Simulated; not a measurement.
**What a change of settings does to a run on MgTl**

The cell is COD entry 1523145, as deposited and not checked against the literature; nothing was relaxed. It is an old determination, and later ones may differ.

First run: DFT, LDA, all-electron LAPW, scalar-relativistic.

Command: `dft run input.yaml --threads 1 --pin off --max-ram 2048MiB --backend cpu --events-out ev --progress --plain --runs-dir out` The run took 9.2 s on 1 thread of Arm Neoverse V1 (shared host), peak memory 0.29 GiB.

```yaml
crystal:
  lattice:
    - [3.635, 0.0, 0.0]
    - [0.0, 3.635, 0.0]
    - [0.0, 0.0, 3.635]
  atoms:
    - { symbol: Mg, position: [0.0, 0.0, 0.0] }
    - { symbol: Tl, position: [0.5, 0.5, 0.5] }
kpoints:
  mp_grid: { grid: [9, 9, 9] }
  band_path:
    path:
      - [0.0, 0.0, 0.0]
      - [0.0, 0.5, 0.0]
      - [0.5, 0.5, 0.0]
      - [0.0, 0.0, 0.0]
      - [0.5, 0.5, 0.5]
      - [0.0, 0.5, 0.0]
      - [0.5, 0.5, 0.5]
      - [0.5, 0.5, 0.0]
    npoints: 5
scf:
  occupations: { method: fermi_dirac, width: 0.05 }
hamiltonian:
  xc: lda
  pseudopotentials: { kind: all_electron, lapw: { basis_error: 0.0005 } }
output:
  forces: true
  stress: true
  eigenvalues: true
```

Result: converged; pressure -2.41 GPa; 8 SCF iterations.

Spin–orbit coupling is left out, though it moves levels of the heavy atoms by tenths of an eV or more.

The input is then changed:

```diff
@@ -21,5 +21,5 @@
     npoints: 5
 scf:
-  occupations: { method: fermi_dirac, width: 0.05 }
+  occupations: { method: tetrahedron_uncorrected }
 hamiltonian:
   xc: lda
```

(1) What does the second run give?

Answers

(1) It converged; energy at zero smearing +75.2 meV/atom from the first run; pressure -1.42 GPa; 10 SCF iterations.
